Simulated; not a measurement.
# CoCl2: a single point and what it writes

Aim: for CoCl2, a database structure at a slightly changed volume, find whether it is a metal or has a gap, how the charge is shared and how far the cell is from equilibrium. The atoms and the cell stay fixed.

All numbers below are computed with an electronic-structure code (DFT, r2SCAN, no spin polarisation, plane waves, PAW).

### 1 The cell

It takes space group R-3m (No. 166, trigonal). The conventional cell has a = 3.509 Å, b = 3.509 Å, c = 17.261 Å, α = 90.00°, β = 90.00°, γ = 120.00°. Co (site symmetry -3m) is surrounded by 6 Cl at 2.48 Å. Cl (site symmetry 3m) is surrounded by 3 Co at 2.48 Å.

Coordinates:

```xyz
3
Lattice="6.0998 0.0000 0.0000 5.0906 3.3605 0.0000 5.0906 1.5287 2.9926" Properties=species:S:1:pos:R:3 pbc="T T T"
Co    0.0000    0.0000    0.0000
Cl    4.0703    1.2223    0.7482
Cl   12.2108    3.6669    2.2445
```

It is a restart: the density comes from an earlier run on this cell.

### 2 The calculation

input.yaml

```yaml
crystal:
  lattice:
    - [6.09979374, 0.0, 0.0]
    - [5.09064426, 3.36048134, 0.0]
    - [5.09064426, 1.5287212, 2.99264199]
  atoms:
    - { symbol: Co, position: [0.0, 0.0, 0.0] }
    - { symbol: Cl, position: [0.25, 0.25, 0.25] }
    - { symbol: Cl, position: [0.75, 0.75, 0.75] }
  symmetry: { tolerance: 0.0003 }
kpoints:
  mp_grid: { grid: [11, 11, 11], shift: [0, 0, 0] }
magnetization:
  spin_polarized: false
scf:
  occupations: { method: gaussian, width: 0.2043 }
  lower_state_search: "off"
  max_iter: 200
hamiltonian:
  pseudopotentials: { kind: paw }
  xc: r2scan
basis:
  ecutwfc: 500
  fft_grid_basis: typed
output:
  forces: true
  stress: true
  eigenvalues: true
  bader: true
  populations: true
  elf: true
  write_potential: true
  volumetric_format: npy
  dos:
    e_range: [-12, 8]
    de: 0.05
    projected: { site_lists: { Cl: [Cl], Co: [Co] } }
checkpoint:
  read: saved_state
```

What it wrote:

```text
Warning: crystal.lattice misses the space group found at crystal.symmetry.tolerance 3.0e-4 in a digit that the deck types, which is why this is a warning: making the lattice exact moves one of its numbers by a whole unit of that number's last typed decimal, or more. The operation that it misses by the most changes a squared length by the fraction 5.94e-6. The run uses the lattice that is a stretch of the typed one, with no rotation, onto the one that keeps every operation to a double's rounding (on a very oblique basis the stretch itself rounds by more); the deck's lattice vector that moved farthest moved by 7.24e-6 Å. To run the lattice as typed, set crystal.symmetry.tolerance under 2.60e-6, the least fraction by which an operation that the lattice misses changes a squared length (the same key also sets how far an atom may lie from its image, so lowering it can lose operations that the atoms keep only within it), or set crystal.symmetry.detect: false (a key that needs symmetry detection or time reversal refuses this as the deck is read). crystal.lattice made exact, in Å and degrees: [[6.099795927143513, -2.4175607315374393e-6, -1.479762292022919e-6], [5.090644753426823, 3.3604830526575653, -3.7256888986777135e-6], [5.090644753425613, 1.5287186612354349, 2.9926352270224075]]. Pasted over the deck's crystal.lattice, beside positions in fractional coordinates, it runs the same cell (given as lengths and angles, that cell in the form's own orientation, a rigid turn of the misfit's size from the one run here, for which a checkpoint.post_process_only pass over this run's state can be refused: where this run relaxes nothing, give such a pass this deck's own crystal.lattice, as typed; behind a relaxation, as crystal.lattice, the state's own cell, identity.cell in its checkpoint.json), and a matrix so pasted ends this notice, except on a very skew basis of the lattice, where the rounding of the pasted numbers themselves can read as a misfit: the cell is then moved again, and that move is told again. The lattice as run is in this notice's lattice.as_run_ang field (Run.prep()["deck_notices"] in Python, the deck_notice line of an events file, deck_notices of dft run --dry-run=json, or deck_notices in record.json in the deck's checkpoint.write directory).
Warning: RAYON_NUM_THREADS=1 ignored (pool sized by the plan → 1); use --threads N
Engine: dft, x86_64-unknown-linux-gnu
Pseudopotentials: kind: paw
Pseudopotential: Co, paw, valence charge 17, recommended cutoff 500 eV (meta_gga), Co.paw
Pseudopotential: Cl, paw, valence charge 7, recommended cutoff 500 eV (meta_gga), Cl.paw
Functional definition: r2SCAN
  parameter k0 = 0.174
  parameter k1 = 0.065
  parameter a1 = 4.9479
  exchange = r2scan_x(k0 = k0, k1 = k1, a1 = a1)
  correlation = r2scan_c
Crystal: 3 atoms, lattice volume = 61.344 Å³
Basis set: ecut = 500 eV, 1527 PW (Γ), exchange–correlation on 180×180×180 points (64 copies of the dense FFT grid, shifted against one another)
Bands: 20, of which v1, the nominal top of the filled ones, is band 16 counted from 1 (15 counted from 0)
Symmetry: 12 space group operations
Space group: R-3m (ITA 166), of the structure as read, at distance tolerance 1.2e-3 Å
k-points: 146 of 1331
Non-local potential: Co, projectors of the file, l = 0: 3, l = 1: 2, l = 2: 3, l = 3: 1
Non-local potential: Cl, projectors of the file, l = 0: 2, l = 1: 2, l = 2: 2
PAW form: soft (Blöchl's): semilocal exchange-correlation on the pseudo side does not see the compensation charge
PAW frozen core: Co, regenerated for the run's functional (the file was generated under x = pbe(κ = 0.804, μ = 0.2195149727645171), c = pbe(β = 0.06672455060314922))
PAW frozen core: Cl, regenerated for the run's functional (the file was generated under x = pbe(κ = 0.804, μ = 0.2195149727645171), c = pbe(β = 0.06672455060314922))
PAW one-centre angular grid: Co, 590 points (default); XC on 160 Gauss nodes
PAW one-centre angular grid: Cl, 302 points (default); XC on 160 Gauss nodes
Initial density: read from a saved state, or passed on in memory by an earlier SCF of this step, an earlier step, the calling program or the single point that the run made first
Initial wavefunctions: pseudopotential atomic-orbital guess
Functional: x = r2scan, c = r2scan; τ floored in thin density (d = 2e-4 eV/Å³)
iter 1 solved again at ethr=2.20e-6 eV; its pass at ethr=3.10e-3 eV (dr2=6.81e-4 eV) is discarded
SCF iter   1: F=-7299.973519 eV  HF=-7299.950996 eV  |F-HF|=2.25e-2  |Δ(HF+E_count)|=         —  Δρ=2.90e-3  dr2=5.49e-4  dr2_τ=5.68e-3  ethr=2.20e-6  ⟨swp⟩=3.2  Hψ=21701  notcnv=0
preconditioner: auto → LDOS  [metal: Δε(μ)=0.003 eV  Ē_g=10.108 eV  σ=0.204 eV  W_gap=0.01  n_scr=16 (ndim 8)  ℏωp=22.7 eV  f_vac=0.063  D(μ)=6.73/eV (n_scr^D=98)  β→1.0]
SCF iter   2: F=-7299.973942 eV  HF=-7299.974097 eV  |F-HF|=1.55e-4  |Δ(HF+E_count)|=   2.31e-2  Δρ=6.25e-4  dr2=2.24e-4  dr2_τ=9.07e-6  ethr=1.77e-6  ⟨swp⟩=2.0  Hψ=6214  notcnv=0
SCF iter   3: F=-7299.974026 eV  HF=-7299.974058 eV  |F-HF|=3.21e-5  |Δ(HF+E_count)|=   3.90e-5  Δρ=3.16e-4  dr2=4.12e-5  dr2_τ=4.77e-6  ethr=7.22e-7  ⟨swp⟩=2.1  Hψ=5208  notcnv=0
SCF iter   4: F=-7299.974076 eV  HF=-7299.974076 eV  |F-HF|=6.15e-7  |Δ(HF+E_count)|=   1.85e-5  Δρ=7.33e-5  dr2=2.00e-6  dr2_τ=5.40e-7  ethr=1.33e-7  ⟨swp⟩=2.0  Hψ=4289  notcnv=0
SCF iter   5: F=-7299.974077 eV  HF=-7299.974077 eV  |F-HF|=1.46e-8  |Δ(HF+E_count)|=   3.00e-7  Δρ=1.35e-5  dr2=1.03e-7  dr2_τ=1.06e-8  ethr=6.44e-9  ⟨swp⟩=2.0  Hψ=3836  notcnv=0
SCF iter   6: F=-7299.974077 eV  HF=-7299.974077 eV  |F-HF|=4.51e-9  |Δ(HF+E_count)|=   6.56e-8  Δρ=3.12e-6  dr2=4.82e-9  dr2_τ=6.11e-10  ethr=3.23e-10  ⟨swp⟩=9.0  Hψ=21505  notcnv=0
SCF 1 converged in 6 iterations: F = -7299.974077 eV  dr2 = 4.82e-9
SCF converged after 6 iterations
Free energy (F): -7299.974077 eV
Harris-Foulkes:  -7299.974077 eV  (|F-HF|=4.51e-9)
Internal energy: -7299.833497 eV  (E = F + TS)
E sigma→0 (E₀):  -7299.903787 eV
Entropy (-TS):   -0.140580 eV (-46.860 meV/atom)
Fermi energy:    6.223650 eV
--- Per-component energies (eV) ---
  E_band       = -496.475262
  E_kinetic    = 763.590848
  E_local      = -5216.162659  (includes V_loc(G=0)·N_el)
  E_nonlocal   = 525.617715
  E_hartree    = 2198.616167
  E_xc         = -359.860140
  E_vxc        = -489.629056  (∫ρ·V_xc dr)
  E_paw        = -2861.420366  (= ΣΔE_a)
  E_vpaw       = -504.795656  (= ΣTr[D̂ρ^β])
  E_aug_tail   = 0.000090  (compensation charges beyond the density's cutoff)
  E_vtau       = 27.668368  (kinetic-family band-sum trace: ∫τ·v_τ [+ j·A + Jᵃ·Aᵃ] dr)
  E_ewald      = -2349.647133
  E_core_change = -0.568020  (= ΣΔE_core)
  E_smearing   = -0.140580  (= −TS)
  E_closure    = 0.000000  (closes the sum)
  Σ components = -7299.974077   (vs F -7299.974077, Δ=0.00e0)
--- Forces (eV/Å), atoms counted from 1 ---
  atom   1  Co     0.00000000     0.00000000     0.00000000
  atom   2  Cl     1.47796143     0.44383085     0.27166443
  atom   3  Cl    -1.47796143    -0.44383085    -0.27166443
  max |Σ_I F_I| component: 5.55e-17 eV/Å
--- Stress (GPa, compression-positive) ---
       -9.915565      -0.422261      -0.258461
       -0.422261      -8.636237      -0.077616
       -0.258461      -0.077616      -8.556941
  P = ⅓ Tr σ = -9.0362 GPa (-90.362 kbar)
--- Band table (eV; the first three rows and the last of 146) ---
  k-point 0: bands = ["-92.2119", "-54.1222", "-54.0954", "-54.0954", "-11.1858", "-10.3082", "-0.3020", "2.0867", "2.0867", "3.3965", "3.3965", "3.4355", "4.5383", "4.5383", "4.6855", "6.3874", "6.3874", "10.0111", "11.8199", "15.0185"]
  k-point 1: bands = ["-92.2119", "-54.1222", "-54.0958", "-54.0955", "-11.1301", "-10.2883", "-0.2110", "1.9385", "2.0846", "2.9974", "3.2648", "3.3760", "4.5687", "4.6190", "4.7392", "6.3266", "6.3670", "10.3602", "12.1888", "14.5433"]
  k-point 2: bands = ["-92.2118", "-54.1221", "-54.0966", "-54.0958", "-10.9734", "-10.2365", "0.0451", "1.5777", "2.0746", "2.1669", "2.9903", "3.1509", "4.5505", "4.7519", "4.8558", "6.2550", "6.3300", "11.1444", "12.8975", "13.9753"]
  k-point 145: bands = ["-92.2119", "-54.1222", "-54.0958", "-54.0955", "-10.8868", "-10.5853", "0.7657", "1.5899", "2.1665", "2.3793", "2.9209", "3.1264", "4.5639", "4.6149", "4.8275", "6.3235", "6.4344", "11.5643", "12.4202", "15.1114"]
--- Löwdin populations: 3 sites ---
  site symbol       q [e]
     0     Co     16.1587
     1     Cl      7.3469
     2     Cl      7.3469
  spilling = 0.004759 (of n_electrons = 31.000000)
--- Bader charges: 3 sites ---
  site symbol  charge [e]  shift [e]
     0     Co      1.0317     0.0072
     1     Cl     -0.5158     0.0036
     2     Cl     -0.5158     0.0036
  estimated error of the sums over rays = 1.6e-4 e
```

Run time: 30 s. Hardware: 1 thread of an x86-64 CPU, shared host; peak memory 0.94 GiB.

### 3 Forces on the atoms, stress on the cell

The largest forces, with each atom's nearest neighbour:

| atom | force (eV/Å) | nearest | distance (Å) | direction |
| --- | --- | --- | --- | --- |
| Cl2 | 1.567 | Co1 | 2.48 | (others are as near) |
| Cl3 | 1.567 | Co1 | 2.48 | (others are as near) |

Diagonalising the stress gives -10.09, -8.51, -8.51 GPa, so P = -9.04 GPa (positive in compression).

### 4 States by energy

States per cell by energy window, from dos.tsv and pdos.tsv (tetrahedra; eV from the Fermi level):

| from | to | total | Cl p | Co d |
| --- | --- | --- | --- | --- |
| -4.5 | -4.0 | 3.42 | 2.79 | 0.58 |
| -4.0 | -3.5 | 2.29 | 2.01 | 0.24 |
| -3.5 | -3.0 | 0.88 | 0.80 | 0.07 |
| -3.0 | -2.5 | 0.11 | 0.11 | 0.00 |
| -2.5 | -2.0 | 0.00 | 0.00 | 0.00 |
| -2.0 | -1.5 | 2.19 | 0.10 | 2.06 |
| -1.5 | -1.0 | 3.81 | 0.26 | 3.53 |
| -1.0 | -0.5 | 0.00 | 0.00 | 0.00 |
| -0.5 | 0.0 | 0.42 | 0.08 | 0.34 |
| 0.0 | 0.5 | 3.56 | 0.82 | 2.70 |
| 0.5 | 1.0 | 0.00 | 0.00 | 0.00 |
| 1.0 | 1.5 | 0.00 | 0.00 | 0.00 |
| 1.5 | 2.0 | 0.00 | 0.00 | 0.00 |
| 2.0 | 2.5 | 0.00 | 0.00 | 0.00 |
| 2.5 | 3.0 | 0.00 | 0.00 | 0.00 |
| 3.0 | 3.5 | 0.00 | 0.00 | 0.00 |

### 5 Atomic charges

Gathered by element (positive charge: electrons given up): Löwdin charges also hold the electrons that the projection spills.

| element | atoms | Bader charge (e) | Bader volume (Å³) | Löwdin charge (e) |
| --- | --- | --- | --- | --- |
| Co | 1 | +1.03 | 11.3 | +0.84 |
| Cl | 2 | -0.52 | 25.0 | -0.35 |

Löwdin charges rest on a small set of atomic orbitals that misses 0.5 % of the electrons, so they need not add up to the cell's charge and can differ from Bader's even in sign.

### 6 Real-space fields

Maps in the plane spanned by a and c at height 0.250 along b (axes of the input's cell), one cell: a runs left to right (18 points from zero), c bottom to top (18 points), 33° apart. Near the nuclei they are pseudo-fields.

Valence density. Ten steps from '0' (0.00 e/Å³) to '9' (1.79 e/Å³), finer at the low end (step k begins (100^(k/10) - 1)/99 of the way up):
```
543212356766568976
654321234555556897
754322112334445689
865432211122334568
775433322111223456
565443332211123455
655443333321112456
776543333332112356
888653323333211357
899875322333221246
799997532233321135
689899753333332123
469908975333332212
247990997544433221
124799898654444332
212479999865555443
321246899875676554
432124678876578765
```

ELF. Ten even steps from '0' (0.01) to '9' (0.90):
```
110000378986212200
011000015776311320
001000000243211232
210000000000000112
111000000000000111
101100001000000232
521100001210000366
885100001221000478
999730000122000279
999984000011100058
998898400000000017
899568840000000003
599825884000000000
069972698300000000
007998589711100000
000799989951110110
100069999982011011
110005899985112001
```

Atoms within 0.2 Å of the plane, in fractions of a and c: Cl at (0.25, 0.25).

Scans along the contacts give these minima of the density:

| contact | length (Å) | minimum at (fraction) | density (e/Å³) | ELF |
| --- | --- | --- | --- | --- |
| Co1–Cl2 | 2.485 | 0.42 | 0.308 | 0.09 |

### 7 Summary of results

| quantity | value |
| --- | --- |
| largest force | 1.567 eV/Å on Cl |
| pressure | -9.0 GPa |
| formation energy (elements from separate runs) | -0.45 eV/atom |
| character | metal |
| density of states, mean within 0.25 eV of the Fermi level | 6.4 per eV per cell |
| Bader charges | Co +1.03, Cl -0.52 e |

**Reading.** The cell is metallic; within 0.25 eV of the Fermi level the density of states averages 6.4 per eV per cell, mostly Co d (76 %) and Cl p (23 %). Semilocal functionals often make such open-shell compounds metallic where a U or a hybrid opens a gap. Co loses most charge (+1.03 e on average) and Cl gains most (-0.52 e). Cl feels the largest force, 1.57 eV/Å, so the positions are not relaxed. Set against separate runs on the elements (Co hcp, Cl2 molecule), it forms at -0.45 eV per atom, which says nothing yet of rival compounds.

Limits of this run: an odd count of electrons without spin polarisation forces a partly filled band; a 3d oxide or halide that comes out metallic without a U or exact exchange, which may be an insulator in nature; no spin polarisation, so a magnetic state may lie lower; wide smearing.
